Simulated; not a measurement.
A plane-wave DFT run (scalar-relativistic PAW potentials unless the input names others): input and command.

```yaml
crystal:
  lattice:
    - [3.8370963224, 0.0, 0.0]
    - [0.0, 3.8370963224, 0.0]
    - [0.0, 0.0, 4.7621285948]
  atoms:
    - { symbol: Sn, position: [0.0230352173, 0.5230352173, 0.2432422113] }
    - { symbol: Sn, position: [0.4769647827, -0.0230352173, 0.7567577887] }
    - { symbol: O, position: [-0.0031378378, 0.0031378378, 0.0] }
    - { symbol: O, position: [0.5031378378, 0.4968621622, 0.0] }
basis:
  ecutwfc: 420
kpoints:
  mp_grid: { grid: [12, 12, 10] }
hamiltonian:
  xc: pbe
  dispersion: d3bj
scf:
  occupations: { method: methfessel_paxton, width: 0.025 }
  algorithm: density_mixing
output:
  forces: true
  eigenvalues: true
  stress: true
```

```bash
dft run input.yaml --threads 2 --pin off --max-ram 5120MiB --backend cpu --events-out ev --progress --plain --runs-dir out
```

Abridged log:
```
Basis set: ecut = 420 eV, 1359 PW (Γ), exchange–correlation on 54×54×64 points (8 copies of the dense FFT grid, shifted against one another)
Bands: 24, of which v1, the nominal top of the filled ones, is band 20 counted from 1 (19 counted from 0)
Symmetry: 4 space group operations
k-points: 398 of 1440
SCF iter   1: F=—  HF=-13184.226289 eV  |F-HF|=—  |Δ(HF+E_count)|=         —  Δρ=1.88e-3  dr2=1.75e-3  ethr=1.77e-3  ⟨swp⟩=6.1  Hψ=44580  notcnv=0
SCF iter   2: F=—  HF=-13184.225751 eV  |F-HF|=—  |Δ(HF+E_count)|=   5.38e-4  S|Δr|=    0.00e0  Δρ=1.02e-3  dr2=5.58e-4  ethr=4.37e-6  ⟨swp⟩=2.3  Hψ=21887  notcnv=0
SCF iter   3: F=—  HF=-13184.226072 eV  |F-HF|=—  |Δ(HF+E_count)|=   3.22e-4  S|Δr|=    0.00e0  Δρ=5.70e-4  dr2=1.71e-4  ethr=1.39e-6  ⟨swp⟩=2.1  Hψ=16749  notcnv=0
SCF iter   4: F=—  HF=-13184.226071 eV  |F-HF|=—  |Δ(HF+E_count)|=   1.38e-6  S|Δr|=    0.00e0  Δρ=1.53e-4  dr2=1.40e-5  ethr=4.28e-7  ⟨swp⟩=2.0  Hψ=13146  notcnv=0
SCF iter   5: F=—  HF=-13184.226060 eV  |F-HF|=—  |Δ(HF+E_count)|=   1.05e-5  S|Δr|=    0.00e0  Δρ=6.75e-5  dr2=3.31e-6  ethr=3.51e-8  ⟨swp⟩=2.2  Hψ=13788  notcnv=0
SCF iter   6: F=—  HF=-13184.226063 eV  |F-HF|=—  |Δ(HF+E_count)|=   2.12e-6  S|Δr|=    0.00e0  Δρ=1.53e-5  dr2=1.88e-7  ethr=8.27e-9  ⟨swp⟩=2.2  Hψ=13877  notcnv=0
SCF iter   7: F=-13184.226063 eV  HF=-13184.226063 eV  |F-HF|=3.77e-9  |Δ(HF+E_count)|=   1.82e-7  S|Δr|=    0.00e0  Δρ=5.66e-6  dr2=2.21e-8  ethr=2.50e-10  ⟨swp⟩=5.7  Hψ=37259  notcnv=0
SCF 1 converged in 7 iterations: F = -13184.226063 eV  dr2 = 2.21e-8
SCF converged after 7 iterations
Stability not checked: this state was not tested for a lower state beside it, because cold or Methfessel-Paxton smearing, or corrected tetrahedra, fill the levels in a way that the test cannot read (fill_not_monotonic; see scf.lower_state_search)
Free energy (F): -13184.226063 eV
Harris-Foulkes:  -13184.226063 eV  (|F-HF|=3.77e-9)
Internal energy: -13184.226057 eV  (E = F + TS)
E sigma→0 (E₀):  -13184.226061 eV
Entropy (-TS):   -0.000006 eV (-0.002 meV/atom)
Fermi energy:    9.913414 eV
Step filling:    the computed levels leave a gap of 0.0168 eV = 0.7 smearing widths at the electron count; against every level under it full and every level over it empty, smearing changes F+E_penalty+E_count by +3.52e-3 meV and its σ→0 estimate by +5.02e-3 meV
  E_disp       = -0.939031  (pairwise vdW)
--- Forces (eV/Å), atoms counted from 1 ---
  atom   1  Sn    -0.47450977    -0.47450977     0.12529181
  atom   2  Sn     0.47450977     0.47450977    -0.12529181
  atom   3  O      0.00345039    -0.00345039     0.00000000
  atom   4  O     -0.00345039     0.00345039     0.00000000
--- Stress (GPa, compression-positive) ---
        0.694276       0.216632      -1.881494
        0.216632       0.694276      -1.881494
       -1.881492      -1.881492       0.808805
  P = ⅓ Tr σ = 0.7325 GPa (7.325 kbar)
```

Apart from outputs and empty bands, the input differs from a reference run on usual settings in scf.occupations.method: "gaussian" → "methfessel_paxton"; scf.occupations.width: 0.15 → 0.025; scf.algorithm: not typed → "density_mixing". The reference, at the same geometry (not necessarily relaxed), gave pressure 0.70 GPa, largest force 0.685 eV/Å, no gap on the mesh. This run converged in 7 SCF iterations (reference: 7) with an energy at zero smearing 0.02 meV/atom below the reference's, pressure 0.73 GPa, largest force 0.683 eV/Å, gap on the mesh 0.02 eV.

The run took 11 s on 2 threads of AMD EPYC 7R43 64-Core Processor (Zen 3) (shared host), peak memory 0.77 GiB.